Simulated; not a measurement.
## ZnH2O2, one structure, two calculations

Cell: a Materials Project structure (computed, not necessarily an observed phase), taken as it stands.

```cif
data_ZnH2O2
_symmetry_space_group_name_H-M 'P2_12_12_1'
_symmetry_Int_Tables_number 19
_cell_length_a 4.8734
_cell_length_b 5.1919
_cell_length_c 8.1078
_cell_angle_alpha 90.000
_cell_angle_beta 90.000
_cell_angle_gamma 90.000
loop_
_atom_site_label
_atom_site_type_symbol
_atom_site_symmetry_multiplicity
_atom_site_Wyckoff_symbol
_atom_site_fract_x
_atom_site_fract_y
_atom_site_fract_z
Zn Zn 4 a 0.9346 0.1499 0.8742
H5 H 4 a 0.6392 0.8571 0.7137
H9 H 4 a 0.8056 0.4347 0.3868
O13 O 4 a 0.8685 0.6097 0.4170
O17 O 4 a 0.8097 0.8288 0.7783
```

One atom of each set is listed.

First run. All values are calculated (DFT, PBE, plane waves and PAW, scalar-relativistic, 420 eV cutoff, Γ-centred 5×5×3 k-points, Fermi–Dirac smearing 0.02 eV), not measured.

```json
{"site": "Zn", "V_zz (10²¹ V/m²)": "-1.85", "η": "0.42"}
{"site": "H5", "V_zz (10²¹ V/m²)": "3.05", "η": "0.05"}
{"site": "H9", "V_zz (10²¹ V/m²)": "3.19", "η": "0.05"}
{"site": "O13", "V_zz (10²¹ V/m²)": "7.97", "η": "0.86"}
{"site": "O17", "V_zz (10²¹ V/m²)": "7.41", "η": "0.87"}
```

Second run. The same atoms and settings, except that the functional is r2SCAN and the cutoff is 500 eV.

Task: What does the second run give?

Result: 

```tsv
site	V_zz	η	change of V_zz
Zn	-1.88	0.43	-0.03
H5	2.96	0.05	-0.09
H9	3.10	0.04	-0.09
O13	8.35	0.78	+0.38
O17	7.86	0.79	+0.45
```

The largest change of V_zz is on O17, from 7.41 to 7.86. In per cent, |V_zz| changes by +2 on Zn, -3 on H, +5 to +6 on O (all sites that start above 0.5).

For the first run: The largest force is 0.3 eV/Å, so the atoms aren't at the calculated equilibrium and relaxing them would move these values.
For the second run: With these PAW files V_zz is typically within 2 to 3 % of all-electron values, but misses above 10 % occur on Zn.

Of two timed runs behind this (inputs of 20 atoms), the shorter took 16 s of wall time and the longer 25 s, on one thread of AMD EPYC 9R45 (Zen 5). Launch command: `dft run input.yaml --threads 1 --pin off --max-ram 2560MiB --backend cpu --events-out ev --progress --plain --runs-dir out`. The hosts were shared, so the times are rough. The program was a development build.
